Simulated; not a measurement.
Take a crystal in which F has been replaced by I on all its sites, with the cell rescaled by a rough guess (in some cases also distorted within its space group) and nothing relaxed:

```xyz
3
Lattice="0.0000 4.0077 4.0077 4.0077 0.0000 4.0077 4.0077 4.0077 0.0000" Properties=species:S:1:pos:R:3 pbc="T T T"
Pb    0.0000    0.0000    0.0000
I     2.0039    2.0039    2.0039
I     6.0116    6.0116    6.0116
```

The calculation used an electronic-structure code, DFT PBE, scalar-relativistic, plane waves, PAW.

Cutoff 420 eV; k points 6×6×6 on the computed 3-atom cell (Γ-centred); Gaussian smearing, width 0.02 eV; no spin polarisation.

**Question.** Will this cell want to expand or contract, and how hard?

**Answer.** The pressure is -0.4 GPa (positive in compression), so the cell would contract.

**Question.** Is it a metal on this mesh?

**Answer.** No: the gap is 1.74 eV, the least direct gap 1.89 eV.

**Question.** What is its energy against the elements in their standard states?

**Answer.** -0.552 eV/atom at this unrelaxed geometry, with the elements in the same functional.

Spin-orbit coupling is left out, which matters for the bands of heavy elements.

This fluorite-type form isn't the usual stable structure of the compound.

Run times: 3 timed runs behind this needed 3.5 to 13 s of wall time each, on one thread (processor not recorded). For example: PBE single point, 3.7 s. The program was a development build.
